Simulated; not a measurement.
# AlIr: band structure with PBE

Crystal: AlIr.

```
Ir Al
1.0
     2.99455    0.00000    0.00000
     0.00000    2.99455    0.00000
     0.00000    0.00000    2.99455
Ir Al
1 1
Cartesian
  1.4973 1.4973 1.4973
  0.0000 0.0000 0.0000
```

The cell comes from a database or a generator and needn't be the stable form of this composition.

- Program: an electronic-structure code
- Task: band structure
- Functional: PBE
- Potentials or basis: all-electron LAPW, scalar-relativistic
- Cutoff: 247 eV (chosen from the basis error)
- Basis error allowed: 0.001 eV/atom
- k mesh: 9 × 9 × 9
- Occupations: fermi-dirac, width 0.05 eV
- Spin: no spin polarisation

```json
{
  "Pressure": "4.9 GPa",
  "Band gap along the path": "none (metal or under the smearing width)"
}
```

Levels at the corners of the path, in eV from the Fermi level:
| point | band 22 | band 23 | band 24 | band 25 | band 26 | band 27 | band 28 | band 29 | band 30 | band 31 |
| --- | --- | --- | --- | --- | --- | --- | --- | --- | --- | --- |
| Γ | -5.79 | -5.79 | -1.76 | -1.76 | -1.76 | 4.28 | 4.28 | 4.28 | 9.92 | 9.92 |
| X | -7.25 | -5.01 | -3.69 | -3.69 | -1.48 | 0.30 | 5.90 | 9.13 | 9.13 | 11.45 |
| M | -5.68 | -3.24 | -3.24 | -3.21 | -3.21 | -0.20 | 2.30 | 5.16 | 9.01 | 12.57 |
| Γ | -5.79 | -5.79 | -1.76 | -1.76 | -1.76 | 4.28 | 4.28 | 4.28 | 9.92 | 9.92 |
| R | -6.72 | -6.72 | -0.09 | -0.09 | 1.04 | 2.06 | 2.06 | 2.06 | 6.61 | 7.67 |
| X | -7.25 | -5.01 | -3.69 | -3.69 | -1.48 | 0.30 | 5.90 | 9.13 | 9.13 | 11.45 |

Wall time 13 s on 1 thread of Arm Neoverse V1, on a shared host, peak memory 0.3 GiB.

Caveat: spin-orbit coupling is left out, which moves the levels of the heavy elements.
